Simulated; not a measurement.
GaGeTe:

```
Te Ge Ga
1.0
     2.03608    1.17553   12.00491
    -2.03608    1.17553   12.00491
     0.00000   -2.35107   12.00491
Te Ge Ga
2 2 2
Direct
  0.88637 0.88637 0.88637
  0.11363 0.11363 0.11363
  0.67776 0.67776 0.67776
  0.32224 0.32224 0.32224
  0.74541 0.74541 0.74541
  0.25459 0.25459 0.25459
```

The cell is a database's computed one.

Base run:

| Item | Value |
| --- | --- |
| Program | unnamed code |
| Functional | RPBE |
| Potentials or basis | built-in PAW |
| Cutoff | 420 eV (not typed: the program's choice for these potentials) |
| k mesh | 8 × 8 × 8 |
| Occupations | fermi-dirac, width 0.05 eV |
| Spin | no spin polarisation |

Its results: band gap on the k mesh 0.37 eV, direct; pressure 3.4 GPa; largest force 0.298 eV/Å.

Task: After a change of settings the same cell gave: band gap on the k mesh 0.18 eV, direct; pressure 4.7 GPa; largest force 0.388 eV/Å. Which change was it?
A. functional from RPBE to BLYP
B. functional from RPBE to r2SCAN; cutoff from 420 eV (not typed: the program's choice for these potentials) to 500 eV (not typed: the program's choice for these potentials)
C. functional from RPBE to revPBE

Result: A.

Caveats: spin-orbit coupling is left out, which moves the levels of the heavy elements; the PAW data sets come from PBE, with cores solved anew for the run's functional, which leaves a small shift of forces and pressure.

Runs at the PBE level aren't shown here.

Wall times with 6 atoms in the input: BLYP band structure, 16 s; RPBE band structure, 18 s; revPBE band structure, 25 s; r2SCAN band structure, 28 s. They ran on 2 threads of Intel Xeon 6975P-C (Granite Rapids). The times give a sense of scale, and aren't a controlled comparison. The hosts were shared with other jobs. The program was a development build.
